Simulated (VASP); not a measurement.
Crystal: PbO (Litharge).

```
Pb O
1.0
     3.99000    0.00000    0.00000
     0.00000    3.99000    0.00000
     0.00000    0.00000    5.01000
Pb O
2 2
Direct
  0.50000 0.00000 0.76000
  0.00000 0.50000 0.24000
  0.50000 0.50000 0.00000
  0.00000 0.00000 0.00000
```

Base run:

```yaml
Program: VASP 6.6.1
Functional: PBEsol
Potentials_or_basis: VASP PAW PBE potentials, release 64 (Pb_d, O)
Cutoff: 520 eV
k_mesh: 8 × 8 × 6
Occupations: gaussian, width 0.02 eV
Spin: no spin polarisation
```

Its results: band gap on the k mesh 1.10 eV, indirect (least direct gap 2.05 eV); pressure -0.8 GPa; largest force 0.289 eV/Å.

Task: The run is repeated on the same cell with these changes: functional from PBEsol to PBE. What comes out?

Result: Band gap on the k mesh 1.16 eV, indirect (least direct gap 2.11 eV); pressure 3.0 GPa; largest force 0.028 eV/Å.

PBE binds less tightly than PBEsol, so the same cell stands under more pressure.

Caveats: spin-orbit coupling is left out, which as a rule narrows the gap of such compounds by several tenths of an eV; the PAW data sets were made with another functional, which shifts forces and pressure a little (some runs).

Wall-clock times with 4 atoms in the input: PBE band structure, 1.9 min; PBEsol band structure, 1.9 min. They ran on one MPI rank of Intel Xeon 6975P-C (Granite Rapids). Launch command: `mpirun -np 1 vasp_std > vasp.out`. This isn't a like-for-like benchmark. The hosts were shared with other jobs, which can slow a run.
